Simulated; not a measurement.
## KH₂N: reading a single point

```xyz
8
Lattice="4.5985 0.0000 0.0000 0.0000 3.9146 0.0000 -0.6306 0.0000 6.2080" Properties=species:S:1:pos:R:3 pbc="T T T"
H     0.7786    0.1566    5.4630
H     3.1892    2.1139    0.7450
H     3.1892    3.7580    0.7450
H     0.7786    1.8007    5.4630
K     0.8624    0.9787    1.8313
K     3.1055    2.9360    4.3766
N     0.8384    0.9787    4.8298
N     3.1295    2.9360    1.3782
```

The numbers come from plane-wave PAW DFT: PBE, no spin polarisation, 420 eV, 6×7×4 Γ-centred k points, cold occupations (width 0.0447 eV). Nothing was relaxed.

**Question.** Is the cell too large or too small?

**Answer.** The pressure is -1.2 GPa (compression positive), so with the atoms held at these fractions the cell would first shrink. The principal stresses -2.9, -0.8, 0.2 GPa differ, so its shape would change too.

**Question.** What is the character of the valence top and the conduction bottom?

**Answer.** Within 0.7 eV of the edges, the states project mainly on N p (92 %) below the gap and on K s (57 %) and N s (21 %) above it.

**Question.** Which atom feels the largest force, and which way?

**Answer.** The largest is on H1 (and as large on other atoms): 0.49 eV/Å, components (0.10, 0.48, -0.04). It makes 33° with the line to a nearest neighbour, N7 at 1.04 Å, pointing towards it.

**Question.** Is there a gap, and of what kind?

**Answer.** The gap is 1.95 eV, direct at the points sampled.

**Question.** Is it stable against the elements?

**Answer.** -0.33 eV an atom against the elements' usual phases (free molecules for gases, crystals otherwise, with no correction for O₂ or N₂), so it is bound against them; other compounds may still compete. Relaxing would lower it.

**Question.** Describe some of the short contacts.

**Answer.** H–N at 1.04 Å: least valence density 2.12 e/Å³ and ELF 0.97 there, a shared, covalent-like contact. K–H at 2.76 Å: least valence density 0.05 e/Å³ and ELF 0.02 there, a closed-shell (ionic or weak) contact. K–N at 3.00 Å: least valence density 0.08 e/Å³ and ELF 0.05 there, a closed-shell (ionic or weak) contact. Both are smooth PAW fields, read partly inside the augmentation spheres.

**Question.** Give the Bader charges.

**Answer.** Bader charges in e: K +0.81, H +0.25, N -1.32. In the mean K gives up most and N takes most.

Origin: a database entry at a rescaled volume.

Run time: the run behind this (8 atoms in its input) took 93 s (wall time) on one thread (processor not recorded). The program was a development build.
